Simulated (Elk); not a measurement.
**TbP under changes of volume**

One of the cells (23.463 Å³/atom); the others are scaled copies at fixed shape and fractional positions:

```xyz
2
Lattice="0.0000 2.8628 2.8628 2.8628 0.0000 2.8628 2.8628 2.8628 0.0000" Properties=species:S:1:pos:R:3 pbc="T T T"
Tb    0.0000    0.0000    0.0000
P     2.8628    2.8628    2.8628
```

| Property | Result |
| --- | --- |
| Program | Elk 11.2.3 (patched build) |
| Functional | PBE |
| Potentials or basis | APW+lo with extra local orbitals |
| rgkmax | 8 |
| k mesh | 8 × 8 × 8 |
| Occupations | fermi-dirac, width 0.05 eV |
| Spin | collinear spin, ferromagnetic start |
| Seed fields in the spheres | [6.0, 0.0] a.u. |

| volume (Å³/atom) | energy over the lowest point (meV/atom) | moment (μB per cell) |
| --- | --- | --- |
| 21.623 | 18.27 | 6.00 |
| 22.083 | 6.71 | 6.00 |
| 22.543 | 0.00 | 5.99 |
| 23.463 | 0.66 | 5.99 |
| 23.923 | 7.07 | 5.99 |
| 24.383 | ? | ? |

Task: What does the run at 24.383 Å³/atom give?

Result: Energy over the lowest point 16.86 meV/atom; moment 5.98 μB per cell.

Worked out: A Birch-Murnaghan fit of order 3 (a polynomial in V^(-2/3)) to the other rows has its minimum at 22.97 Å³/atom with B0 = V·E''(V) = 76 GPa and B' = 2.9. It gives 17.26 meV/atom at 24.383 Å³/atom, against the run's 16.86. A straight line through the other rows of the moment, of slope -0.0048 μB per Å³/atom, extrapolates to 5.99 μB, against the run's 5.98.

Energies are extrapolated to zero smearing.

Caveats: no other magnetic states were tried; the magnetic or orbital state may not be the lowest; without U or exact exchange the f levels are misplaced, which can close gaps and shift moments and volumes; some core charge leaks from the spheres.

Cost: 6 timed runs behind this (PBE equation of state; inputs of 2 atoms) took 2 to 2.4 min of wall time each (median 2.2 min), on 4 threads of Arm Neoverse N1. Launch command: `OMP_NUM_THREADS=4 elk`. The hosts were shared, so the times are rough.
